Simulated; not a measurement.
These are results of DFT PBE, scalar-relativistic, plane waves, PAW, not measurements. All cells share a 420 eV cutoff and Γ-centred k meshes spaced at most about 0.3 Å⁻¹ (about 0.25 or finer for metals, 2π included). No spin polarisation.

Temperature and zero-point effects are left out.

Two forms of BW₂ were relaxed alike.

1.

```xyz
6
Lattice="4.7598 0.0000 0.0000 0.0000 5.3941 0.0000 0.0000 0.0000 3.0797" Properties=species:S:1:pos:R:3 pbc="T T T"
B     2.3799    2.6970    1.5398
B     0.0000    0.0000    0.0000
W     1.2651    4.5714    1.5398
W     3.6450    3.5197    0.0000
W     3.4947    0.8227    1.5398
W     1.1148    1.8743    0.0000
```

2.

```xyz
6
Lattice="-2.7898 2.7898 2.3956 2.7898 -2.7898 2.3956 2.7898 2.7898 -2.3956" Properties=species:S:1:pos:R:3 pbc="T T T"
B     0.0000    0.0000    1.1978
B     0.0000    0.0000    3.5934
W     0.9492    3.7390    0.0000
W     1.8405    0.9492    0.0000
W     1.8405   -0.9492    2.3956
W     0.9492    1.8405    2.3956
```

Question: Which is lower in energy, and by how much?

Answer: Cell 2 is lower, by 146 meV/atom. Cell 1 has the marcasite type, space group Pnnm (No. 58), 13.2 Å³/atom and no gap on its mesh; cell 2 has space group I4/mcm (No. 140), 12.4 Å³/atom and no gap. Counting B atoms around W (those within 1.25 times the shortest such distance or 1.15 times the sum of covalent radii), cell 1 has W 3 and cell 2 has W 4. The denser one is the lower, and pressure would at first widen the difference. Origin: cell 1, invented; cell 2, reached from a cell as deposited in COD, among other starts.

Spin–orbit coupling, which can matter for W, is left out. Cells relaxed within their symmetry can be saddle points.
